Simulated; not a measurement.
The calculation used DFT PBE, scalar-relativistic, plane waves, PAW. Settings: cutoff 420 eV, Γ-centred meshes spaced at most about 0.3 Å⁻¹ (2π included), Gaussian smearing. No spin polarisation.

All energies are static (0 K, no zero-point motion).

Two forms of B6As were relaxed alike.

1. Space group R-3m (No. 166), trigonal, a = 6.154 Å, c = 11.922 Å. B on its first site is surrounded by 6 B at 1.78–1.90 Å; around B on its second site lie 5 B at 1.73–1.81 Å and 1 As at 2.01 Å; around As lie 3 B at 2.01 Å and 1 As at 2.41 Å.

2. Space group Cm (No. 8), monoclinic, a = 8.824 Å, b = 6.059 Å, c = 5.323 Å, β = 114.1°. Around B on a site of symmetry 1 lie 6 B at 1.75–1.87 Å; B on a site of symmetry m has 5 B at 1.77–1.87 Å and 1 As at 2.14 Å; B on a second site of symmetry m is surrounded by 5 B at 1.76–1.81 Å and 1 As at 2.04 Å; B on a second site of symmetry 1 is surrounded by 6 B at 1.74–1.85 Å; As on its first site has 6 B at 1.99–2.14 Å; 5 more sites not described.

Task: Which arrangement of the elements on these sites is preferred, and by what margin?

Result: Cell 1 is lower, by 184 meV/atom. The two share one framework of sites and differ in which element sits where. Cell 1 has space group R-3m (No. 166), 9.3 Å³/atom and a gap of 2.65 eV on its mesh; cell 2 has space group Cm (No. 8), 9.3 Å³/atom and a gap of 2.21 eV. Counting B atoms around As (those within 1.25 times the shortest such distance or 1.15 times the sum of covalent radii; a slash parts the counts of unlike sites), cell 1 has As 3 and cell 2 has As 4/6. Cell 1 holds B–B bonds in all directions (shortest 1.73 Å) and As–As pairs (shortest 2.41 Å); cell 2 holds B–B bonds in all directions (shortest 1.74 Å). Origin: cell 1, reached from a Materials Project cell, among other starts; cell 2, invented.

Kohn–Sham gaps at this level usually fall short of measured ones. Cells relaxed within their symmetry can be saddle points.
